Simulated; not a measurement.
The geometry is COD entry 4124622, unchecked; take it as a test cell. The listed cell was then made from it by scaling, straining or moving an atom.

LaC2: DFT, PBEsol, all-electron LAPW, scalar-relativistic. What sets it apart from a plain run of this crystal: volume scaled by 0.94.

Command: `dft run input.yaml --threads 1 --pin off --max-ram 4096MiB --backend cpu --events-out ev --progress --plain --runs-dir out` The run took 3.4 min on 1 thread of Intel(R) Xeon(R) 6975P-C (Granite Rapids), with other jobs on the host, peak memory 2.9 GiB.

```yaml
crystal:
  lattice:
    - [-1.9268458758, 1.9268458758, 3.2189199532]
    - [1.9268458758, -1.9268458758, 3.2189199532]
    - [1.9268458758, 1.9268458758, -3.2189199532]
  atoms:
    - { symbol: La, position: [0.0, 0.0, 0.0] }
    - { symbol: C, position: [0.403, 0.403, 0.0] }
    - { symbol: C, position: [0.597, 0.597, 0.0] }
kpoints:
  mp_grid: { grid: [15, 15, 15] }
  band_path:
    path:
      - [0.0, 0.0, 0.0]
      - [0.0, 0.0, 0.5]
      - [0.25, 0.25, 0.25]
      - [0.0, 0.5, 0.0]
      - [0.0, 0.0, 0.0]
      - [0.5, 0.5, -0.5]
      - [0.3395805264, 0.6604194736, -0.3395805264]
      - [-0.3395805264, 0.3395805264, 0.3395805264]
      - [0.0, 0.0, 0.0]
    npoints: 5
scf:
  occupations: { method: fermi_dirac, width: 0.05 }
hamiltonian:
  xc: pbesol
  pseudopotentials: { kind: all_electron, lapw: { basis_error: 0.0005 } }
output:
  forces: true
  stress: true
  eigenvalues: true
```

Output (standing set-up lines are left out):

```
LAPW: plane waves up to 13.984 Å⁻¹, error target 5.0e-4 eV per atom; small_component_spin mean_spin; C in spheres of 0.624 Å, 6 of its electrons in bands, Dirac shells []; La in spheres of 0.912 Å, 45 of its electrons in bands, Dirac shells []
Pseudopotential: La, LAPW, valence charge 45, Koelling and Harmon's equation, gaussian nucleus
Crystal: 3 atoms, lattice volume = 47.804 Å³
Basis set: ecut = 745.0812972999576 eV, 2223 PW (Γ), FFT grids on a1+a3, a2+a3, a3, exchange–correlation at level 2
Bands: 35, of which v1, the nominal top of the filled ones, is band 29 counted from 1 (28 counted from 0)
Space group: I4/mmm (ITA 139), of the structure as read, at distance tolerance 3.6e-5 Å
iter 1 solved again at ethr=1.51e-2 eV; its pass at ethr=1.00e-1 eV (dr2=8.62e0 eV) is discarded
SCF iter   1: F=—  HF=-233087.896633 eV  |F-HF|=—  |Δ(HF+E_count)|=         —  Δρ=1.12e-1  dr2=8.64e0  ethr=1.51e-2  ⟨swp⟩=2.1  Hψ=61375  notcnv=0
preconditioner: auto → Kerker (q_TF=auto, 2.809 Å⁻¹)  [metal: Δε(μ)=0.010 eV  Ē_g=13.126 eV  σ=0.050 eV  W_gap=0.05  n_scr=14 (ndim 8)  ℏωp=22.1 eV  f_vac=0.000  D(μ)=0.87/eV (n_scr^D=0)]
SCF iter   2: F=—  HF=-233085.706060 eV  |F-HF|=—  |Δ(HF+E_count)|=    2.19e0  Δρ=5.80e-2  dr2=2.38e0  ethr=1.51e-2  ⟨swp⟩=3.0  Hψ=28464  notcnv=0  defer=1
iter 3 solved again at ethr=1.51e-4 eV; its pass at ethr=4.18e-3 eV (dr2=8.59e-2 eV) is discarded
SCF iter   3: F=—  HF=-233084.963494 eV  |F-HF|=—  |Δ(HF+E_count)|=   7.43e-1  Δρ=1.33e-2  dr2=8.59e-2  ethr=1.51e-4  ⟨swp⟩=2.0  Hψ=51786  notcnv=0  defer=1
SCF iter   4: F=—  HF=-233084.949635 eV  |F-HF|=—  |Δ(HF+E_count)|=         —  Δρ=3.52e-3  dr2=7.36e-3  ethr=1.51e-4  ⟨swp⟩=3.0  Hψ=29752  notcnv=0
the basis was enlarged: its passes take 260.6 KiB over the memory plan, 1 of 1 planned eigensolver slots
SCF iter   5: F=—  HF=-233084.949711 eV  |F-HF|=—  |Δ(HF+E_count)|=   7.58e-5  Δρ=1.15e-3  dr2=6.55e-4  ethr=1.29e-5  ⟨swp⟩=3.0  Hψ=30787  notcnv=0
SCF iter   6: F=—  HF=-233084.949492 eV  |F-HF|=—  |Δ(HF+E_count)|=   2.19e-4  Δρ=5.36e-4  dr2=2.11e-4  ethr=1.15e-6  ⟨swp⟩=3.0  Hψ=29518  notcnv=0
SCF iter   7: F=—  HF=-233084.949458 eV  |F-HF|=—  |Δ(HF+E_count)|=   3.44e-5  Δρ=1.71e-4  dr2=1.59e-5  ethr=3.70e-7  ⟨swp⟩=3.0  Hψ=29288  notcnv=0
SCF iter   8: F=—  HF=-233084.949460 eV  |F-HF|=—  |Δ(HF+E_count)|=   2.61e-6  Δρ=4.30e-5  dr2=8.49e-7  ethr=2.78e-8  ⟨swp⟩=3.0  Hψ=28443  notcnv=0
SCF iter   9: F=-233084.949460 eV  HF=-233084.949460 eV  |F-HF|=3.06e-9  |Δ(HF+E_count)|=   2.86e-8  Δρ=7.52e-6  dr2=2.27e-8  ethr=1.49e-9  ⟨swp⟩=3.0  Hψ=29756  notcnv=0
SCF 1 converged in 9 iterations: F = -233084.949460 eV  dr2 = 2.27e-8
NSCF: frozen V_eff on 41 k-points
SCF converged after 9 iterations
Free energy (F): -233084.949460 eV
Harris-Foulkes:  -233084.949460 eV  (|F-HF|=3.06e-9)
Internal energy: -233084.941308 eV  (E = F + TS)
E sigma→0 (E₀):  -233084.945384 eV
Entropy (-TS):   -0.008152 eV (-2.717 meV/atom)
Fermi energy:    13.476794 eV
--- Per-component energies (eV) ---
  E_band       = -17909.638775
  E_kinetic    = 248778.351311
  E_xc         = -5746.046443
  E_electrostatic = -476117.246176  (all electrons and nuclei)
  E_smearing   = -0.008152  (= −TS)
  E_closure    = 0.000000  (closes the sum)
  E_atoms      = -233060.027384  (free atoms, spherical and without spin; not in F)
  Σ components = -233084.949460   (vs F -233084.949460, Δ=0.00e0)
  Basis errors (estimates in eV, not in F): energy 3.2e-4 per atom: plane waves 2.9e-4 (1.9e-4 summed), levels above the bands 3.8e-27, relativity 9.0e-8, radial functions 2.3e-5, core shells 5.2e-8; eigenvalues (radial functions only) 1.7e-6; not estimated: angular momenta, meshes, grids; target (lapw.basis_error) 5.0e-4; muffin-tin radii C 0.624 Å, La 0.912 Å
--- Forces (eV/Å), atoms counted from 1 ---
  atom   1  La    -0.00000000    -0.00000000     0.00000000
  atom   2  C     -0.00000000     0.00000000    -2.95305521
  atom   3  C      0.00000000     0.00000000     2.95305521
  max |Σ_I F_I| component: 4.34e-18 eV/Å
--- Stress (GPa, compression-positive) ---
        2.836657       0.000000       0.000000
        0.000000       2.836657       0.000000
        0.000000       0.000000      16.812152
  P = ⅓ Tr σ = 7.4952 GPa (74.952 kbar)
--- Band table (eV; the first three rows and the last of 288) ---
  k-point 0: bands = ["-1092.5070", "-1092.5070", "-1092.4559", "-799.5834", "-799.5763", "-799.5524", "-799.5524", "-799.5336", "-250.1421", "-250.1012", "-244.9548", "-178.6686", "-178.6686", "-178.5952", "-82.8377", "-82.8287", "-82.7822", "-82.7822", "-82.7572", "-18.7363", "-2.2366", "-2.2366", "-2.1041", "-1.5535", "8.5334", "8.7105", "10.1232", "10.1232", "13.4007", "13.4007", "13.9975", "15.5617", "16.2981", "16.3743", "16.3743"]
  k-point 1: bands = ["-1092.5070", "-1092.5070", "-1092.4559", "-799.5834", "-799.5763", "-799.5524", "-799.5524", "-799.5336", "-250.1421", "-250.1012", "-244.9548", "-178.6686", "-178.6686", "-178.5952", "-82.8377", "-82.8287", "-82.7822", "-82.7822", "-82.7572", "-18.7292", "-2.5393", "-2.2630", "-2.1159", "-1.2194", "8.5453", "8.6664", "9.8557", "10.1032", "13.2189", "13.6050", "14.1811", "15.6652", "16.2976", "16.3145", "16.3918"]
  k-point 2: bands = ["-1092.5070", "-1092.5070", "-1092.4559", "-799.5834", "-799.5763", "-799.5524", "-799.5524", "-799.5336", "-250.1421", "-250.1012", "-244.9548", "-178.6686", "-178.6686", "-178.5952", "-82.8377", "-82.8287", "-82.7822", "-82.7822", "-82.7572", "-18.7090", "-2.9501", "-2.3367", "-2.1493", "-0.7518", "8.5270", "8.5717", "9.3965", "10.0694", "12.7966", "14.1497", "14.6627", "15.8701", "16.1918", "16.3585", "16.3680"]
  k-point 287: bands = ["-1092.5070", "-1092.5070", "-1092.4559", "-799.5834", "-799.5763", "-799.5524", "-799.5524", "-799.5336", "-250.1421", "-250.1012", "-244.9548", "-178.6686", "-178.6686", "-178.5952", "-82.8377", "-82.8287", "-82.7822", "-82.7822", "-82.7572", "-18.6496", "-3.0099", "-2.5907", "-2.4324", "-1.3399", "8.3632", "9.8847", "9.9292", "10.7475", "12.7584", "16.0109", "16.0427", "16.0980", "16.1038", "16.1392", "16.5153"]
```
